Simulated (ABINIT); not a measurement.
Write the native input for ABINIT 10.8.3 (patched build) that does the following.

| Property | Result |
| --- | --- |
| Task | single point |
| Functional | PBE |
| Potentials or basis | JTH PAW PBE v2.0 |
| Cutoff | 1116 eV |
| k mesh | 9 × 9 × 9 |
| Occupations | fermi-dirac, width 0.05 eV |
| Spin | collinear spin, random start |
| Starting moments | [-0.63, 1.02] μB |
| Fine-grid cutoff | 1714.32 eV |

TiNi:

```
Ni Ti
1.0
     2.98807    0.00000    0.00000
     0.00000    2.98807    0.00000
     0.00000    0.00000    2.98807
Ni Ti
1 1
Cartesian
  0.0000 0.0000 0.0000
  1.4940 1.4940 1.4940
```

The cell comes from a database or a generator and needn't be the stable form of this composition.

These files were run (other wordings do the same):

run.abi

```
# Pseudopotentials
pp_dirpath "./"
pseudos "Ni.GGA_PBE-JTH.xml, Ti.GGA_PBE-JTH.xml"

# Structure
acell 2.98806613 2.98806613 2.98806613 Angstrom
rprim
     1.0000000000     0.0000000000     0.0000000000
     0.0000000000     1.0000000000     0.0000000000
     0.0000000000     0.0000000000     1.0000000000
ntypat 2
znucl 28 22
natom 2
typat 1 2
xred
     0.0000000000     0.0000000000     0.0000000000
     0.5000000000     0.5000000000     0.5000000000

# Plane-wave basis
ecut 41.0
pawecutdg 63.0
pawxcdev 0

# k points
kptopt 1
ngkpt 9 9 9
nshiftk 1
shiftk 0.0 0.0 0.0

# Exchange and correlation
ixc 11

# Bands and occupations
nband 20
occopt 3
tsmear 0.05 eV

# Spin
nsppol 2
spinat
     0.0000000000     0.0000000000    -0.6300000000
     0.0000000000     0.0000000000     1.0200000000

# SCF cycle
nstep 100
tolvrs 1.0e-9

# Output
iomode 3
prtwf 0
prtden 0
prteig 0
prtebands 0
enunit 1
```

Potentials or basis: JTH PAW PBE v2.0.

Run with:

```sh
$ abinit run.abi > log 2>&1
```

Results of the run:

- Pressure: 4.1 GPa
- Band gap on the k mesh: none (metal or under the smearing width)
- Net moment: 0.00 μB per cell
- Valence electrons inside the program's atomic spheres: Ni 15.89; Ti 10.19

Caveat: small starting moments can end in a higher magnetic state in this program.

It took 3.7 min on 1 thread of Arm Neoverse V2, on a shared host, peak memory 0.22 GiB.
